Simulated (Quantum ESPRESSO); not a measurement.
## SiC (Moissanite 3C): phonons with rPW86PBE+rVV10

**Experimental background.**

“Infrared properties of SiC particles”, 1999, arxiv:astro-ph/9903031 quotes, for a bulk crystal of SiC: high-frequency dielectric constant 6.49.

SiC (Moissanite 3C):

```
Si C
1.0
     0.00000    2.17900    2.17900
     2.17900    0.00000    2.17900
     2.17900    2.17900    0.00000
Si C
1 1
Direct
  0.00000 0.00000 0.00000
  0.75000 0.75000 0.75000
```

* Program: Quantum ESPRESSO 7.5
* Task: phonons
* Functional: rPW86PBE
* Dispersion: rVV10
* Potentials or basis: PseudoDojo 0.4.1 SR PBE standard
* Cutoff: 1116 eV
* Density cutoff: 4463 eV
* k mesh: 6 × 6 × 6, shifted
* Occupations: fermi-dirac, width 0.05 eV
* Spin: no spin polarisation
* rVV10 parameter b: 6.3
* Mixing beta: 0.5
* Most SCF iterations: 120
* SCF threshold: 4e-10 Ry

```yaml
Relaxed_volume: 10.71 Å³/atom
Relaxed_cell: a = 3.117 Å, b = 3.117 Å, c = 3.117 Å, α = 60.00°, β = 60.00°, γ = 60.00°
Space_group_after_relaxing_to_0.05_Å: F-43m (No. 216)
Pressure_after_relaxing: 0.0 GPa
Electronic_dielectric_tensor_diagonal: 6.88
Born_charges_mean_of_the_diagonal: Si +2.67; C -2.67 e
Highest_phonon_frequency_at_Γ_LO-TO_splitting_left_out: 762 cm⁻¹
Static_dielectric_tensor_diagonal: 10.23
```

The path:
```
step  energy change (eV)  largest force (eV/Å)  pressure (GPa)  volume (Å³)
   1              0.0000                0.0000            7.46        20.69
   2             -0.0163                0.0000           -0.66        21.49
   3             -0.0164                0.0000           -0.03        21.42
   4             -0.0164                0.0000            0.00        21.42
```

Final structure:
```
CELL_PARAMETERS angstrom
0.00000 2.20419 2.20419
2.20419 0.00000 2.20419
2.20419 2.20419 0.00000
ATOMIC_POSITIONS crystal
Si 0.00000 0.00000 0.00000
C 0.75000 0.75000 0.75000
```

Levels at points of the mesh, in eV from the valence-band top:
| k point | band 1 | band 2 | band 3 | band 4 | band 5 | band 6 | band 7 | band 8 | band 9 |
| --- | --- | --- | --- | --- | --- | --- | --- | --- | --- |
| (0.08, 0.08, 0.08) | -14.85 | -0.62 | 0.00 | 0.00 | 6.32 | 7.36 | 7.41 | 7.41 | 13.80 |

Phonon frequencies in cm⁻¹ (negative: imaginary):
```
              q point              frequencies
(0.000, 0.000, 0.000)  -11 -11 -11 762 762 762
```

Electronic dielectric tensor:
```
6.88 0.00 0.00
0.00 6.88 0.00
0.00 0.00 6.88
```

Born effective charge tensors (e):
atom 1, Si
```
2.67 0.00 0.00
0.00 2.67 0.00
0.00 0.00 2.67
```
atom 2, C
```
-2.67  0.00  0.00
 0.00 -2.67  0.00
 0.00  0.00 -2.67
```

Optical modes at Γ, degenerate ones joined, polar ones without the macroscopic field:
```tsv
cm⁻¹	components	symmetry	active in	IR intensity, summed ((D/Å)²/amu)
762	3	T2	IR and Raman	58.68
```

Zone-centre frequencies without and with the macroscopic field along z (cm⁻¹):
```csv
,optical modes in rising order
without,762 762 762
with the field,762 762 929
```

Static dielectric tensor, electrons and zone-centre modes:
```
10.23  0.00  0.00
 0.00 10.23  0.00
 0.00  0.00 10.23
```

Run time: 3.7 min on 1 thread of Intel(R) Xeon(R) Platinum 8488C (Sapphire Rapids), on a shared host, peak memory 0.13 GiB.

A measured high-frequency dielectric constant of SiC is 6.49 (quoted in “Infrared properties of SiC particles”, 1999, arxiv:astro-ph/9903031); the calculated 6.88 misses it by +6.0 %.

Caveat: the potentials were made for another functional, which shifts forces and pressure.
